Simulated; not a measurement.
LaTe:

```xyz
2
Lattice="0.0000 3.2180 3.2180 3.2180 0.0000 3.2180 3.2180 3.2180 0.0000" Properties=species:S:1:pos:R:3 pbc="T T T"
La    0.0000    0.0000    0.0000
Te    3.2180    3.2180    3.2180
```

Program: an electronic-structure code. Alike in all runs: task band structure; potentials or basis built-in PAW; cell as given; smearing fermi-dirac 0.05 eV. Hardware: 2 threads of Intel(R) Xeon(R) 6975P-C (Granite Rapids) (shared host).

Problem. Order these runs on this cell by their wall time, lowest first.
A. level r2SCAN; spin SOC, no magnetisation; k mesh 5 × 5 × 5; cutoff (eV) 500
B. level RPBE; spin off; k mesh 7 × 7 × 7; cutoff (eV) 420
C. level r2SCAN; spin off; k mesh 7 × 7 × 7; cutoff (eV) 500

Solution. B (1.6 s), C (4.2 s), A (34 s).

Caveats: the magnetic or orbital state may not be the lowest (some runs).

Runs at the PBE level aren't shown here.
